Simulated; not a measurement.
Here is a calculation.

input.yaml

```yaml
crystal:
  lattice:
    - [3.375, 0.0, 0.0]
    - [0.0, 3.375, 0.0]
    - [0.0, 0.0, 9.832]
  atoms:
    - { symbol: Ta, position: [0.0, 0.5, 0.9224] }
    - { symbol: Ta, position: [0.5, 0.0, 0.0776] }
    - { symbol: Ta, position: [0.0, 0.5, 0.2447] }
    - { symbol: Ta, position: [0.5, 0.0, 0.7553] }
    - { symbol: Se, position: [0.0, 0.5, 0.6335] }
    - { symbol: Se, position: [0.5, 0.0, 0.3665] }
hamiltonian:
  xc: r2scan
  pseudopotentials: { kind: paw }
kpoints:
  mp_grid: { grid: [8, 8, 3] }
  band_path:
    path:
      - [[0.0, 0.0, 0.0], [0.0, 0.5, 0.0], [0.5, 0.5, 0.0], [0.0, 0.0, 0.0], [0.0, 0.0, 0.5], [0.0, 0.5, 0.5], [0.5, 0.5, 0.5], [0.0, 0.0, 0.5]]
      - [[0.0, 0.5, 0.0], [0.0, 0.5, 0.5]]
      - [[0.5, 0.5, 0.0], [0.5, 0.5, 0.5]]
    npoints: 14
scf:
  occupations: { method: fermi_dirac, width: 0.05 }
  n_extra_bands: 15
output:
  forces: true
  stress: true
  eigenvalues: true
  fatbands: true
  write_density: true
  write_potential: true
  elf: true
  volumetric_format: npy
```

Potentials or basis: built-in PAW.

The run is started by

```sh
$ dft run input.yaml --threads 2 --pin off --max-ram 5632MiB --backend cpu --events-out ev --progress --plain --runs-dir out
```

**Question.** Predict the largest force.

**Answer.** 0.154 eV/Å.

**Question.** Estimate the pressure.

**Answer.** 0.7 GPa.

**Question.** Estimate the band gap on the k mesh.

**Answer.** None (metal or under the smearing width).

Forces on the atoms (eV/Å):
```
Ta   0.000  0.000 -0.004
Ta   0.000  0.000  0.004
Ta   0.000  0.000 -0.100
Ta   0.000  0.000  0.100
Se   0.000  0.000  0.154
Se   0.000  0.000 -0.154
```

Caveat: spin-orbit coupling is left out, which moves the levels of the heavy elements; the PAW data sets come from PBE, with cores solved anew for the run's functional, which leaves a small shift of forces and pressure.

Timing: the r2SCAN band structure behind this (6 atoms in its input) took 81 s of wall time on 2 threads of Arm Neoverse N1, with a peak memory of 0.89 GiB. The host was shared with other jobs. The program was a development build.
